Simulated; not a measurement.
Calculated with an electronic-structure code: MoIr, vacancy hop by nudged elastic band

The command:

```bash
dft run input.yaml --threads 4 --pin off --max-ram 8192MiB --backend cpu --events-out ev --progress --plain --runs-dir out
```

Input:

```yaml
crystal:
  lattice:
    - [8.933932, 0.0, 0.0]
    - [0.0, 5.551182, 0.0]
    - [0.0, 0.0, 4.845181]
  atoms:
    - { symbol: Ir, position: [0.11964517, 0.24156189, 0.66468029] }
    - { symbol: Ir, position: [0.37187933, 0.24966039, 0.32905916] }
    - { symbol: Mo, position: [0.12862375, 0.00420208, 0.16498273] }
    - { symbol: Mo, position: [0.37709375, -0.00167324, 0.83971376] }
    - { symbol: Ir, position: [0.12463484, 0.74961839, 0.66764487] }
    - { symbol: Ir, position: [0.37695917, 0.74786538, 0.3344306] }
    - { symbol: Mo, position: [0.12062522, 0.49469938, 0.16492266] }
    - { symbol: Mo, position: [0.37217277, 0.49945068, 0.83226781] }
    - { symbol: Ir, position: [0.87749552, 0.25472044, 0.33144838] }
    - { symbol: Mo, position: [0.62537723, 0.00129534, 0.16898762] }
    - { symbol: Mo, position: [0.87391099, -0.00219469, 0.82685981] }
    - { symbol: Ir, position: [0.62902067, 0.74071347, 0.6680994] }
    - { symbol: Ir, position: [0.87487359, 0.74898272, 0.33479385] }
    - { symbol: Mo, position: [0.62780828, 0.50200926, 0.16386914] }
    - { symbol: Mo, position: [0.87632087, 0.49039911, 0.83517105] }
kpoints:
  mp_grid: { grid: [2, 3, 3] }
magnetization:
  spin_polarized: false
scf:
  occupations: { method: fermi_dirac, width: 0.05 }
hamiltonian:
  pseudopotentials: { kind: paw }
  xc: pbe
basis:
  ecutwfc: 420
neb:
  images: 3
  relax_end_points: true
  climbing: true
  f_tol: 0.1
  max_iterations: 40
  order_check: false
  final_atoms:
    - { symbol: Ir, position: [0.11964517, 0.24156189, 0.66468029] }
    - { symbol: Ir, position: [0.37187933, 0.24966039, 0.32905916] }
    - { symbol: Mo, position: [0.12862375, 0.00420208, 0.16498273] }
    - { symbol: Mo, position: [0.37709375, -0.00167324, 0.83971376] }
    - { symbol: Ir, position: [0.12463484, 0.74961839, 0.66764487] }
    - { symbol: Ir, position: [0.37695917, 0.74786538, 0.3344306] }
    - { symbol: Mo, position: [0.12062522, 0.49469938, 0.16492266] }
    - { symbol: Mo, position: [0.37217277, 0.49945068, 0.83226781] }
    - { symbol: Ir, position: [0.62323002, 0.25163646, 0.66254765] }
    - { symbol: Mo, position: [0.62537723, 0.00129534, 0.16898762] }
    - { symbol: Mo, position: [0.87391099, -0.00219469, 0.82685981] }
    - { symbol: Ir, position: [0.62902067, 0.74071347, 0.6680994] }
    - { symbol: Ir, position: [0.87487359, 0.74898272, 0.33479385] }
    - { symbol: Mo, position: [0.62780828, 0.50200926, 0.16386914] }
    - { symbol: Mo, position: [0.87632087, 0.49039911, 0.83517105] }
```

Origin of the cell: a database entry, scaled a little.

The cell is 2×2×1 cells of MoIr with one Ir taken out; atom 9 (Ir) hops into the empty site, 2.78 Å away before the end points are relaxed. All atoms were shaken by about 0.02 Å first.

Output (shortened):

```
Warning: neb: disabling space-group detection — the band's intermediate images generally break the endpoint symmetry, so no spatial operation reduces the k-mesh or symmetrises the density, ex […]
Pseudopotentials: kind: paw
Pseudopotential: Ir, paw, valence charge 17, recommended cutoff 420 eV (normal), Ir.paw
Pseudopotential: Mo, paw, valence charge 14, recommended cutoff 420 eV (normal), Mo.paw
Functional definition: PBE
  exchange = pbe_x(kappa = kappa, mu = beta*pi^2/3)
  correlation = pbe_c(beta = beta)
parallel-image band execution: 3 concurrent image workers
NEB image 0
Crystal: 15 atoms, lattice volume = 240.291 Å³
Basis set: ecut = 420 eV, 4683 PW (Γ), exchange–correlation on 120×80×72 points (8 copies of the dense FFT grid, shifted against one another)
Bands: 139, of which v1, the nominal top of the filled ones, is band 116 counted from 1 (115 counted from 0)
[… 6 lines left out …]
Initial density: superposition of atomic densities (neutral atoms: chi_scale 0, normalization atom), corrected by the library's trained network
Functional: x = pbe(κ = 0.804, μ = 0.219515), c = pbe(β = 0.066725)
SCF iter   1: F=—  HF=-123197.036728 eV  Δρ=9.32e-3  dr2=2.65e-1  defer=11
SCF iter   2: F=—  HF=-123197.032392 eV  Δρ=5.15e-3  dr2=8.88e-2  defer=62
SCF iter   3: F=—  HF=-123197.030700 eV  Δρ=6.42e-4  dr2=2.32e-3  defer=62
[… 2 lines left out …]
SCF iter   6: F=—  HF=-123197.030187 eV  Δρ=2.53e-5  dr2=3.27e-6  defer=84
SCF iter   7: F=—  HF=-123197.030188 eV  Δρ=8.83e-6  dr2=2.79e-7  defer=84
SCF iter   8: F=-123197.030188 eV  HF=-123197.030188 eV  Δρ=2.20e-6  dr2=1.45e-8
NEB iter   1: max|band force component| = 2.476e0 eV/Å  barrier→ = 4.1903 eV  barrier← = 4.1904 eV  Δτ_max = 0.1980 Å  (53 SCF iters)
NEB iter   2: max|band force component| = 6.565e-1 eV/Å  barrier→ = 2.8437 eV  barrier← = 2.8437 eV  Δτ_max = 0.0454 Å  (23 SCF iters)
NEB iter   3: max|band force component| = 1.762e-1 eV/Å  barrier→ = 2.7837 eV  barrier← = 2.7837 eV  CI = image 2  Δτ_max = 0.0248 Å  (20 SCF iters)
NEB iter   4: max|band force component| = 9.035e-2 eV/Å  barrier→ = 2.7662 eV  barrier← = 2.7662 eV  CI = image 2  Δτ_max = 0.0000 Å  (18 SCF iters)
--- NEB band (5 images, 4 band iterations, 114 SCF iterations, 67 more in tests of the images' electronic states and relaxations of end points) ---
  forward barrier  = 2.766185 eV
  backward barrier = 2.766227 eV
  lagrangian_above_aufbau_ev (what the smearing adds, to first order; not taken off the barriers): saddle image -0.053983 eV, end points -0.029110 and -0.028985 eV
  climbing image's point = of an order that was not read
  energies are F+E_penalty+E_count in eV, relative to image 0
  image     s (Å)  Δ vs image 0  max|band force component| (eV/Å)
      0    0.0000      0.000000                                 —
      1    0.7126      1.186950                          5.563e-2
  *   2    1.4252      2.766185                          9.035e-2
      3    2.1374      1.188373                          5.670e-2
      4    2.8497     -0.000042                                 —
```

The converged band:

```tsv
image	path over all atoms (Å)	ΔF (eV)	Ir x	y	z (Å)
0	0.00	0.000	7.79	1.38	1.60
1	0.71	1.187	7.28	1.38	2.00
2	1.43	2.766	6.70	1.38	2.42
3	2.14	1.188	6.12	1.38	2.84
4	2.85	0.000	5.61	1.38	3.24
```

Relaxed start, forces in eV/Å:

```xyz
15
Lattice="8.934 0.000 0.000 0.000 5.551 0.000 0.000 0.000 4.845" Properties=species:S:1:pos:R:3:forces:R:3 pbc="T T T" image=0
Ir    1.117    1.377    3.263    0.001    0.000   -0.006
Ir    3.380    1.377    1.604    0.000    0.000    0.003
Mo    1.118   -0.001    0.825   -0.004    0.000    0.003
Mo    3.359   -0.025    3.984    0.000    0.002   -0.003
Ir    1.117    4.153    3.288    0.002   -0.001    0.003
Ir    3.347    4.153    1.601    0.017   -0.002    0.006
Mo    1.118    2.755    0.825    0.001    0.002    0.005
Mo    3.358    2.780    3.984   -0.001   -0.001   -0.001
Ir    7.790    1.377    1.604    0.000    0.000    0.002
Mo    5.585   -0.023    0.832   -0.003   -0.001   -0.005
Mo    7.808   -0.025    3.983    0.005    0.000   -0.002
Ir    5.585    4.153    3.293   -0.002   -0.001   -0.006
Ir    7.823    4.153    1.600   -0.019    0.001    0.006
Mo    5.585    2.777    0.832    0.001    0.003   -0.003
Mo    7.809    2.779    3.983    0.000    0.001   -0.002
```

Highest image (2), forces in eV/Å:

```xyz
15
Lattice="8.934 0.000 0.000 0.000 5.551 0.000 0.000 0.000 4.845" Properties=species:S:1:pos:R:3:forces:R:3 pbc="T T T" image=2
Ir    1.065    1.377    3.232   -0.060    0.000    0.051
Ir    3.401    1.377    1.608    0.060    0.000   -0.051
Mo    1.129    0.000    0.888   -0.018   -0.018    0.006
Mo    3.337    0.000    3.952    0.019   -0.017   -0.006
Ir    1.139    4.152    3.285   -0.090    0.000   -0.057
Ir    3.327    4.152    1.556    0.090    0.000    0.058
Mo    1.130    2.754    0.888   -0.019    0.018    0.006
Mo    3.337    2.754    3.952    0.019    0.017   -0.006
Ir    6.700    1.377    2.420    0.001    0.000    0.000
Mo    5.484   -0.085    0.655   -0.032    0.075    0.021
Mo    7.916   -0.085    4.185    0.032    0.074   -0.021
Ir    5.626    4.152    3.180   -0.043    0.000   -0.006
Ir    7.774    4.152    1.661    0.043    0.000    0.006
Mo    5.484    2.838    0.655   -0.032   -0.075    0.021
Mo    7.916    2.838    4.185    0.032   -0.074   -0.021
```

Relaxed end, forces in eV/Å:

```xyz
15
Lattice="8.934 0.000 0.000 0.000 5.551 0.000 0.000 0.000 4.845" Properties=species:S:1:pos:R:3:forces:R:3 pbc="T T T" image=4
Ir    1.086    1.376    3.236   -0.002    0.000   -0.001
Ir    3.349    1.376    1.577   -0.002   -0.001   -0.001
Mo    1.108   -0.026    0.857   -0.003   -0.002    0.002
Mo    3.348   -0.002    4.015    0.001    0.001    0.001
Ir    1.118    4.152    3.239   -0.004    0.000    0.001
Ir    3.349    4.152    1.553    0.001    0.000    0.002
Mo    1.108    2.778    0.857   -0.003    0.002    0.000
Mo    3.348    2.754    4.015    0.003   -0.002    0.000
Ir    5.610    1.376    3.236    0.002    0.000    0.001
Mo    5.591   -0.026    0.857    0.001   -0.002   -0.002
Mo    7.815   -0.024    4.009    0.000    0.001   -0.001
Ir    5.579    4.152    3.240    0.002   -0.001    0.001
Ir    7.815    4.152    1.547    0.002    0.000    0.000
Mo    5.591    2.778    0.857    0.000    0.003    0.002
Mo    7.815    2.776    4.010    0.002   -0.001   -0.004
```

Barrier of this path: 2.77 eV forwards, 2.77 eV backwards, after 4 band iterations.

Caveats: no moments, though an odd count or open d shells may carry them; no spin-orbit coupling, though heavy elements are present; the k mesh is coarse if the cell is a metal; a small cell with a neutral vacancy and no spin, whose shape can make like sites unlike; the cell is held at a rescaled volume, and strain moves barriers; the hop was drawn among near neighbours and need not be the easiest path; few images and a loose tolerance, and neither the top nor the ends were tested for their order.

It ran for 4.7 min on 4 threads of Arm Neoverse V1 (shared host), peak memory 1.8 GiB, from the program's own first density.
